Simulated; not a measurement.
## NbFeO$_{4}$, several self-consistent solutions

```
Nb Fe O
1.0
     4.63700    0.00000    0.00000
     0.00000    5.60700    0.00000
    -0.00523    0.00000    4.99200
Nb Fe O
2 2 8
Direct
  0.00000 0.81760 0.25000
  0.00000 0.18240 0.75000
  0.50000 0.33130 0.25000
  0.50000 0.66870 0.75000
  0.76700 0.88400 0.91900
  0.23300 0.88400 0.58100
  0.23300 0.11600 0.08100
  0.76700 0.11600 0.41900
  0.73800 0.61600 0.41800
  0.26200 0.61600 0.08200
  0.26200 0.38400 0.58200
  0.73800 0.38400 0.91800
```

Method: r2SCAN, PAW datasets, plane waves to 500 eV, 5×4×5 Γ-centred mesh, fermi-dirac occupations of width 0.050 eV. The atoms are fixed and numbered as listed; spin is collinear, without spin-orbit coupling.

The cycle has several fixed points for this cell. Moments (μB):

```tsv
state	Fe3	Fe4	other atoms together	size of the net moment a cell
A	0.00	0.00	0.00	0.00
B	3.84	-3.84	0.00	0.00
C	3.85	3.85	1.32	10.00
```

Site moments are taken in small spheres that don't touch (radius about 0.4 of the atom's shortest bond), so those of the magnetic atoms read low, and they needn't add up to the net moment. State A was run without spin polarisation.

Q: What is the order in energy at zero smearing?

A: State B (antiparallel, compensated) is lowest; C (parallel moments) lies 3.5 meV above it, A (without moments) lies 344 meV above it, all counted an atom of the cell.

Q: Which states have a gap on the mesh, and what pressure does each exert on this cell?

A: A: no gap, -10.3 GPa; B: gap 1.94 eV, 1.3 GPa; C: gap 1.43 eV, 1.6 GPa (positive in compression). Moments take up room: without them the pressure is lower, so that state wants a smaller cell.

Q: Compare the parallel order C with the antiparallel order B.

A: Between C and B the moments keep their size (3.85 against 3.84 μB in the mean), so the difference mostly measures the exchange between the flipped sites: the antiparallel order gains 21 meV for each Fe atom. The nearest flipped pair stands 3.13 Å apart. Flipped pairs are linked through O; the widest Fe–O–Fe angle among the nearer links is 99°, at 3.13 Å between the metal atoms.

Q: How much does the cell gain by forming moments?

A: 344 meV an atom of the cell, or 2065 meV for each Fe atom, against state A, which has none. A run without spin would miss this and give wrong energies and forces. That state isn't the paramagnet, which keeps its moments, so this is no ordering energy.

The cell is that of a Crystallography Open Database entry, unchanged.

Caveats: only orders that fit this cell and collinear spins were tried, so the true order may need a larger cell or canted moments; atoms and cell are not relaxed, and each state would relax in its own way; semilocal functionals without U often misplace the states of 3d oxides, halides and chalcogenides; the k mesh is coarse, so differences of a few meV are uncertain where a state is a metal; one start a pattern, so a lower state of the same pattern may exist; the atoms stand off equilibrium, with forces up to 0.7 eV/Å.
